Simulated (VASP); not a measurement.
Ba2NF:

```xyz
4
Lattice="4.1082 0.0000 0.0000 0.0000 4.1082 0.0000 0.0000 0.0000 5.5988" Properties=species:S:1:pos:R:3 pbc="T T T"
Ba    2.0541    2.0541    2.7994
Ba    0.0000    0.0000    0.0000
F     2.0541    2.0541    0.0000
N     0.0000    0.0000    2.7994
```

The cell comes from a database or a generator and needn't be the stable form of this composition.

Program: VASP 6.6.1. Alike in all runs: task band structure; no spin polarisation; cell as given; k mesh 5 × 5 × 4; cutoff (eV) 520; smearing fermi-dirac 0.05 eV.

Problem. Order these runs on this cell by their pressure, lowest first.
A. level BLYP; potentials or basis VASP PAW PBE potentials, release 64 (Ba_sv, F, N)
B. level LDA; potentials or basis VASP PAW LDA potentials, release 64 (Ba_sv, F, N)
C. level PBEsol; potentials or basis VASP PAW PBE potentials, release 64 (Ba_sv, F, N)
D. level TPSS; potentials or basis VASP PAW PBE potentials, release 64 (Ba_sv, F, N)

Solution. B (-4.6 GPa), C (-2.6 GPa), D (-0.7 GPa), A (2.4 GPa).

Caveats: the PAW data sets were made with another functional, which shifts forces and pressure a little (some runs).

Runs at the PBE level aren't shown here.

Wall-clock times with 4 atoms in the input: PBEsol band structure, 2.1 min; BLYP band structure, 2.5 min; LDA band structure, 3.1 min; TPSS band structure, 7.3 min. They ran on one MPI rank of AMD EPYC 7R13 (Zen 3). The times give a sense of scale, and aren't a controlled comparison. The hosts were shared with other jobs, which can slow a run.
